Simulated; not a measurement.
**Cr, bcc: geometry optimisation**

Computed with an electronic-structure code, DFT, BLYP, plane waves (420 eV) with PAW, scalar-relativistic. (PAW data from PBE, frozen cores regenerated.)

k-point mesh 15×15×15, Fermi-Dirac smearing 0.1 eV, no spin polarisation. Cell and atoms relax.

Starting structure:

```
CELL_PARAMETERS angstrom
-1.44195 1.44195 1.44195
1.44195 -1.44195 1.44195
1.44195 1.44195 -1.44195
ATOMIC_POSITIONS crystal
Cr 0.00000 0.00000 0.00000
```

Question: What cell does the relaxation end in?

Answer: Im-3m with a = 2.879 Å; 11.94 Å³ per atom against 11.99 at the start (-0.5 %).

Question: How much energy does the relaxation gain?

Answer: 0.2 meV per atom.

Spin polarisation is off here; a magnetic state may lie lower.

Time and hardware: a run of the BLYP relaxation behind this needed 2.1 s of wall time on 4 threads (processor not recorded). The program was a development build.
